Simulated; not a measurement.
Runs of the program on TiSi. Symmetry: Cmmm, No. 65, orthorhombic system. The conventional cell has a = 3.632 Å, b = 4.235 Å, c = 3.804 Å, α = 90.00°, β = 90.00°, γ = 90.00°. Ti (site symmetry mmm) has 8 Si at 2.63 to 2.85 Å and 4 Ti at 2.79 Å as nearest neighbours. Around Si (site symmetry mmm) lie 8 Ti at 2.63 to 2.85 Å and 4 Si at 2.79 Å. The cell comes from a database or a generator and needn't be the stable form of this composition.

```tsv
level	cutoff (eV)	gap on the mesh (eV)	pressure (GPa)	relaxed volume (Å³/atom)
r2SCAN	500	none	0.0	(b)
LDA	420	none	0.0	13.75
BLYP	420	none	0.0	15.48
PBE	420	none	0.0	14.62
PBEsol	420	none	0.0	14.13
revPBE	420	none	0.0	(a)
RPBE	420	none	0.0	14.95
```

Alike in all rows: task relaxation of cell and atoms; potentials or basis built-in PAW; no spin polarisation; cell relaxed; k mesh 10 × 10 × 7; smearing fermi-dirac 0.05 eV.

Estimate the missing entries.

(a) 14.86; (b) 14.40.

Caveats: the plane-wave basis is chosen anew once the cell has moved, so the energies of steps on either side of that aren't comparable; the PAW data sets come from PBE, with cores solved anew for the run's functional, which leaves a small shift of forces and pressure (some runs).

A gap of «none» marks a metal or a gap under the smearing width.

Wall time of the runs with 2 atoms in the input: RPBE cell relaxation, 10 s; revPBE cell relaxation, 10 s; PBE cell relaxation, 10 s; LDA cell relaxation, 15 s; PBEsol cell relaxation, 15 s; BLYP cell relaxation, 23 s; r2SCAN cell relaxation, 41 s. They ran on 2 threads of Arm Neoverse N1. This isn't a like-for-like benchmark. The hosts were shared with other jobs. The program was a development build.
